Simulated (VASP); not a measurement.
# GaAs (P6_3mc) in VASP: single point with PBE0

Aim: the single point of GaAs with PBE0.

Everything below comes from runs of VASP 6.6.1. Logs are shortened: lines on timing, memory, paths and dates and some standing lists are left out, and cuts for length are marked.

## (1) The structure

The structure is hexagonal, space group P6_3mc (No. 186). Conventional cell: a = 3.991 Å, b = 3.991 Å, c = 6.580 Å, α = 90.00°, β = 90.00°, γ = 120.00°. Around Ga (site symmetry 3m) lie 4 As at 2.45 to 2.46 Å. Around As (site symmetry 3m) lie 4 Ga at 2.45 to 2.46 Å.

Measurements of this composition are mostly on another form, of space group No. 216.

## (2) Single point, PBE0

POSCAR

```
GaAs
1.0
    3.9908800000      0.0000000000      0.0000000000
   -1.9954400000      3.4562000000      0.0000000000
    0.0000000000      0.0000000000      6.5797500000
Ga As
2 2
Direct
    0.3333300000      0.6666700000      0.0000100000
    0.6666700000      0.3333300000      0.5000100000
    0.3333300000      0.6666700000      0.3739900000
    0.6666700000      0.3333300000      0.8739900000
```

INCAR.step1

```
PREC     = Accurate       # precision mode
ENCUT    = 520            # plane-wave cutoff, eV
EDIFF    = 1E-5           # SCF threshold, eV
ISMEAR   = 0              # smearing method
SIGMA    = 0.02           # smearing width, eV
LREAL    = False          # projectors in reciprocal space
LASPH    = True           # aspherical terms in the spheres
NELM     = 80             # most SCF steps
ALGO     = Normal         # electronic algorithm
ISIF     = 2              # what is computed and relaxed
LWAVE    = True           # write WAVECAR
LCHARG   = False          # write CHGCAR
NBANDS   = 26             # bands
GGA      = PE             # functional
```

INCAR.step2

```
PREC     = Accurate       # precision mode
ENCUT    = 520            # plane-wave cutoff, eV
EDIFF    = 1E-7           # SCF threshold, eV
ISMEAR   = 0              # smearing method
SIGMA    = 0.02           # smearing width, eV
LREAL    = False          # projectors in reciprocal space
LASPH    = True           # aspherical terms in the spheres
NELM     = 80             # most SCF steps
ALGO     = Normal         # electronic algorithm
ISIF     = 2              # what is computed and relaxed
LWAVE    = False          # write WAVECAR
LCHARG   = False          # write CHGCAR
GGA      = PE             # functional
LHFCALC  = True           # exact exchange
AEXX     = 0.25           # exact-exchange fraction
PRECFOCK = Fast         
NBANDS   = 26             # bands
ISTART   = 1
```

KPOINTS

```
Automatic mesh
0
Gamma
  6 6 4
```

Potentials or basis: VASP PAW PBE potentials, release 64 (Ga_d, As).

Started as:

```bash
cat potpaw_PBE.64/Ga_d/POTCAR potpaw_PBE.64/As/POTCAR > POTCAR
cp INCAR.step1 INCAR
mpirun -np 1 vasp_std > vasp.out
cp INCAR.step2 INCAR
mpirun -np 1 vasp_std > vasp.out
```

OUTCAR:

```text
PREC = Accurate
   ENCUT = 520
   EDIFF = 1E-7
   ISMEAR = 0
   LREAL = False
   LASPH = True
   NELM = 80
   ISIF = 2
   GGA = PE
   LHFCALC = True
   AEXX = 0.25
   PRECFOCK = Fast
   ISTART = 1

 ion  position               nearest neighbor table
   1  0.333  0.667  0.000-   4 2.45   4 2.45   4 2.45   3 2.46
   2  0.667  0.333  0.500-   3 2.45   3 2.45   3 2.45   4 2.46
   3  0.333  0.667  0.374-   2 2.45   2 2.45   2 2.45   1 2.46
   4  0.667  0.333  0.874-   1 2.45   1 2.45   1 2.45   2 2.46

  LATTYP: Found a hexagonal cell.
 ALAT       =     3.9908800000
 C/A-ratio  =     1.6486965281

  Lattice vectors:

 A1 = (   3.9908800000,   0.0000000000,   0.0000000000)
 A2 = (  -1.9954400000,   3.4562000000,   0.0000000000)
 A3 = (   0.0000000000,   0.0000000000,   6.5797500000)

Analysis of symmetry for initial positions (statically):
=====================================================================
 Subroutine PRICEL returns:
 Original cell was already a primitive cell.

 Routine SETGRP: Setting up the symmetry group for a
 hexagonal supercell.

 Subroutine GETGRP returns: Found  4 space group operations
 (whereof  2 operations were pure point group operations)
 out of a pool of 24 trial point group operations.

The static configuration has the point symmetry C_1h.
 The point group associated with its full space group is C_2v.

Analysis of symmetry for dynamics (positions and initial velocities):
=====================================================================
 Subroutine PRICEL returns:
 Original cell was already a primitive cell.

 Routine SETGRP: Setting up the symmetry group for a
 hexagonal supercell.

 Subroutine GETGRP returns: Found  4 space group operations
 (whereof  2 operations were pure point group operations)
 out of a pool of 24 trial point group operations.

The dynamic configuration has the point symmetry C_1h.
 The point group associated with its full space group is C_2v.

 Subroutine INISYM returns: Found  4 space group operations
 (whereof  2 operations are pure point group operations),
 and found     1 'primitive' translations

----------------------------------------------------------------------------------------

[... 102 lines left out ...]
   ISIF   =      2    stress and relaxation
   ISYM   =      3    0-nonsym 1-usesym 2-fastsym
   POTIM  = 0.5000    time-step for ionic-motion
   TEBEG  =    0.0;   TEEND  =   0.0 temperature during run
   PSTRESS=    0.0 pullay stress
   NELECT =      36.0000    total number of electrons
   NUPDOWN=      -1.0000    fix difference up-down
   EMIN   =  10.00;   EMAX   =-10.00  energy-range for DOS
   EFERMI =   0.00;   METHOD = LEGACY
   ISMEAR =     0;   SIGMA  =   0.02  broadening in eV -4-tet -1-fermi 0-gaus
   EFERMI_NEDOS =   21; number of points for ismear=-14 and -15
   IALGO  =     38    algorithm
   IMIX   =      1    mixing-type and parameters
     AMIX     =   0.40;   BMIX     =  1.00
     AMIX_MAG =   1.60;   BMIX_MAG =  1.00
  volume/ion in A,a.u.               =      22.69       153.11
  Fermi-wavevector in a.u.,A,eV,Ry     =   1.202864  2.273084 19.686037  1.446883
  Thomas-Fermi vector in A             =   2.338634
   LORBIT       =      0    0 simple, 1 ext, 2 COOP (PROOUT), +10 PAW based schemes
   GGA     = PE    functional components
   LHFCALC =     T    Hartree Fock is set to
   PRECFOCK=fast      Normal, Fast or Accurate (Low or Medium for compatibility)
   ENCUT4O =  -1.0   cutoff for four orbital integrals eV
   NKREDX  =     1    reduce k-point grid by
   NKREDY  =     1    reduce k-point grid by
   NKREDZ  =     1    reduce k-point grid by
   AEXX    =    0.2500 exact exchange contribution
   HFSCREEN=    0.0000 screening length (either q_TF or 0.3 A-1)
   HFSCREENC=   0.0000 screening length for correlation (either q_TF or 0.3 A-1)
   ENCUTFOCK=  -1.0 apply spherical cutoff to Coloumb kernel
   IVDW    =     0    specifies the selected vdW correction
   LEPSILON=     F    determine dielectric tensor
   LRPA    =     F    only Hartree local field effects (RPA)
 non-spin polarized calculation
 Gauss-broadening in eV      SIGMA  =   0.02
  energy-cutoff  :      520.00
  volume of cell :       90.76
 maximum number of plane-waves:      2472
 NGX is ok and might be reduce to    30
  NGX = 16; NGY = 16; NGZ = 28

 number of electron      35.9999965 magnetization

 Free energy of the ion-electron system (eV)
  ---------------------------------------------------
  ext. energy  EPLUGINS =         0.00000000
  ---------------------------------------------------
  free energy    TOTEN  =       -21.42483352 eV

  energy without entropy =      -21.42483352  energy(sigma->0) =      -21.42483352

 E-fermi :   3.3437     XC(G=0):  -7.5625

 val. band max:        3.2447692238   @ k =   0.0000   0.0000   0.0000
 cond. band min:       5.2295164807   @ k =   0.0000   0.0000   0.0000
 fundamental gap:      1.9847472569
 Fermi energy:         3.3436733016

 k-point     1 :       0.0000    0.0000    0.0000
  band No.  band energies     occupation
      1     -14.3631      2.00000
      2     -14.3106      2.00000
      3     -14.3071      2.00000
      4     -14.3070      2.00000
      5     -14.2954      2.00000
      6     -14.2954      2.00000
[... 685 lines left out ...]
     25      12.7035      0.00000
     26      13.0063      0.00000

 [... further k-points ...]

------------------------ aborting loop because EDIFF is reached ----------------------------------------

  FORCE on cell =-STRESS in cart. coord.  units (eV):
  Direction    XX          YY          ZZ          XY          YZ          ZX
  --------------------------------------------------------------------------------------
  -------------------------------------------------------------------------------------
  Total        0.2869330      0.2874899      0.1557105      0.0004828      0.0000000      0.0000000
  in kB        5.0654053      5.0752361      2.7488528      0.0085225      0.0000000      0.0000000
  external PRESSURE =       4.2964981 kB  Pullay stress =       0.0000000 kB

 VOLUME and BASIS-vectors are now :
 -----------------------------------------------------------------------------
  energy-cutoff  :      520.00
  volume of cell :       90.76
      direct lattice vectors                 reciprocal lattice vectors
     3.990880000  0.000000000  0.000000000     0.250571303  0.144667554  0.000000000
    -1.995440000  3.456200000  0.000000000     0.000000000  0.289335108  0.000000000
     0.000000000  0.000000000  6.579750000     0.000000000  0.000000000  0.151981458

 POSITION                                       TOTAL-FORCE (eV/Angst)
 -----------------------------------------------------------------------------------
     -0.00002      2.30414      0.00007         0.000357     -0.000206      0.001947
      1.99546      1.15206      3.28994        -0.000357      0.000206      0.001947
     -0.00002      2.30414      2.46076         0.000377     -0.000218     -0.001947
      1.99546      1.15206      5.75064        -0.000377      0.000218     -0.001947
 -----------------------------------------------------------------------------------
    total drift:                                0.000004     -0.000002      0.000228

  FREE ENERGIE OF THE ION-ELECTRON SYSTEM (eV)
  ---------------------------------------------------
  free  energy   TOTEN  =       -21.4248335159 eV

  energy  without entropy=      -21.4248335159  energy(sigma->0) =      -21.42483352
```

OUTCAR.step1:

```text
PREC = Accurate
   ENCUT = 520
   EDIFF = 1E-5
   ISMEAR = 0
   LREAL = False
[... 929 lines left out ...]
     -0.00002      2.30414      0.00007         0.000355     -0.000205      0.010657
      1.99546      1.15206      3.28994        -0.000355      0.000205      0.010657
     -0.00002      2.30414      2.46076         0.000361     -0.000208     -0.010657
      1.99546      1.15206      5.75064        -0.000361      0.000208     -0.010657
 -----------------------------------------------------------------------------------
    total drift:                               -0.000000     -0.000000      0.000466

  FREE ENERGIE OF THE ION-ELECTRON SYSTEM (eV)
  ---------------------------------------------------
  free  energy   TOTEN  =       -16.4402162092 eV

  energy  without entropy=      -16.4402162092  energy(sigma->0) =      -16.44021621
```

It took 1.7 h on 1 thread of Intel Xeon 6975P-C (Granite Rapids), shared host; peak memory 0.3 GiB.

What came out:

```yaml
Free_energy: -21.4248 eV
Pressure: 0.4 GPa
Band_gap_on_the_k_mesh: 1.98 eV, direct
```

Stress tensor (GPa, compression positive):
```
0.51 0.00 0.00
0.00 0.51 0.00
0.00 0.00 0.27
```

Levels at points of the mesh, in eV from the valence-band top:
| k point | band 14 | band 15 | band 16 | band 17 | band 18 | band 19 | band 20 | band 21 | band 22 | band 23 |
| --- | --- | --- | --- | --- | --- | --- | --- | --- | --- | --- |
| (0.00, 0.00, 0.00) | -1.38 | -1.38 | -0.18 | 0.00 | 0.00 | 1.98 | 2.09 | 4.95 | 4.95 | 5.36 |
| (0.50, 0.00, 0.00) | -6.40 | -4.55 | -3.01 | -2.64 | -1.35 | 2.62 | 3.79 | 5.17 | 6.06 | 7.17 |
| (0.50, 0.50, 0.00) | -6.40 | -4.55 | -3.01 | -2.64 | -1.35 | 2.62 | 3.79 | 5.17 | 6.06 | 7.17 |
| (0.00, 0.00, 0.50) | -4.62 | -0.78 | -0.78 | -0.78 | -0.78 | 2.89 | 2.89 | 5.81 | 5.81 | 5.81 |
| (0.50, 0.00, 0.50) | -7.41 | -2.40 | -2.40 | -2.31 | -2.31 | 2.61 | 2.61 | 4.29 | 4.29 | 8.52 |
| (0.50, 0.50, 0.50) | -7.41 | -2.40 | -2.40 | -2.31 | -2.31 | 2.61 | 2.61 | 4.29 | 4.29 | 8.52 |

Caveat: the PAW data sets were made with another functional, which shifts forces and pressure a little. A k mesh can miss the band edges.
